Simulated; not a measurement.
Space group Pm-3m (No. 221). a = 6.214 Å, b = 6.214 Å, c = 6.214 Å, α = 90.00°, β = 90.00°, γ = 90.00°
```json
{"atom": "K", "site": "1a", "symmetry": "m-3m", "x": "0.0000", "y": "0.0000", "z": "0.0000"}
{"atom": "Sr", "site": "3c", "symmetry": "4/mm.m", "x": "0.5000", "y": "0.0000", "z": "0.5000"}
```

Equation of state of this KSr$_{3}$ structure (not necessarily the ground state), with shape and atoms relaxed at each volume where symmetry leaves them free. It has no gap at any of these volumes. Computed with an electronic-structure code, DFT r2SCAN, scalar-relativistic, plane waves, PAW.

Plane waves to 500 eV, a k mesh through Γ of 8×8×8 on the computed 4-atom cell and Gaussian smearing (0.10 eV); no spin polarisation.

```json
{"V (Å³/atom)": "56.378", "E − E(largest V) (meV/atom)": "1.21", "P (GPa)": "0.64"}
{"V (Å³/atom)": "58.178", "E − E(largest V) (meV/atom)": "-4.04", "P (GPa)": "0.30"}
{"V (Å³/atom)": "59.977", "E − E(largest V) (meV/atom)": "-5.72", "P (GPa)": "0.01"}
{"V (Å³/atom)": "61.776", "E − E(largest V) (meV/atom)": "-4.25", "P (GPa)": "-0.26"}
{"V (Å³/atom)": "63.575", "E − E(largest V) (meV/atom)": "0.00", "P (GPa)": "-0.49"}
```

Task: Fit a third-order Birch–Murnaghan equation to E(V).

Result: V0 = 60.00 Å³/atom, B0 = 9 GPa, B0' = 3.2.

Wall time of the runs with 4 atoms in the input, where recorded: r2SCAN single point (4 runs), 25 to 26 s each; r2SCAN cell relaxation, 93 s. They ran on one thread (processor not recorded). Each time covers all that its run computed. The program was a development build.
